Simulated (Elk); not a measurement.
**Momentum density of SrCd (Pm-3m)**

```
Sr Cd
1.0
     4.00300    0.00000    0.00000
     0.00000    4.00300    0.00000
     0.00000    0.00000    4.00300
Sr Cd
1 1
Cartesian
  2.0015 2.0015 2.0015
  0.0000 0.0000 0.0000
```

Level of theory, where no other is named: PBEsol, all-electron APW+lo in Elk 11.2.3 with local patches, scalar-relativistic. k mesh 8×8×8, Fermi-Dirac smearing of 0.027 eV, RKmax 7.5. Cell and positions are as listed in the database, not relaxed.

The momentum density of the 28 electrons in bands (cores left out) is summed up to 8 bohr⁻¹ and integrated over planes: J(p) = ∬ ρ(p) d²p⊥, in electrons a cell per bohr⁻¹, impulse approximation, no correlation correction.

(1) What are the directional profiles (Cartesian directions)?

(2) How many electrons have |p| along the first direction under 4 bohr⁻¹?

## Answers

(1) 

```tsv
p (bohr⁻¹)	J[100]	J[110]	J[111]
0.00	10.777	11.108	11.057
0.25	10.346	10.226	10.385
0.50	8.855	8.533	8.198
0.75	6.301	6.493	6.536
1.00	5.202	5.200	5.212
1.25	4.159	4.150	4.200
1.50	3.209	3.223	3.175
1.75	2.476	2.481	2.466
2.00	1.908	1.894	1.907
2.25	1.420	1.425	1.436
2.50	1.054	1.062	1.057
2.75	0.794	0.791	0.793
3.00	0.594	0.586	0.586
3.25	0.434	0.438	0.435
3.50	0.324	0.324	0.324
3.75	0.244	0.243	0.244
4.00	0.183	0.184	0.183
```

(2) Twice the area under J[100] is 26.40 (the cutoff trims the planes, and the coarse grid in p adds an error of a per cent or so) of 28; the rest lies at higher momentum, in the tails that orthogonality to the cores and any tightly bound shells give, or beyond the cutoff.

Known limits: this read-out of Elk was held against a second program or published values on a few crystals only; momentum cutoff trims the tails of tight shells; anisotropy of a metal carries mesh noise.

Cost: the Elk run behind this (2 atoms in its input, one SCF iteration) needed 3.1 min (wall time) on one thread of Arm Neoverse N1. Launch command: `OMP_NUM_THREADS=1 elk`. The host was shared, so the time is rough.
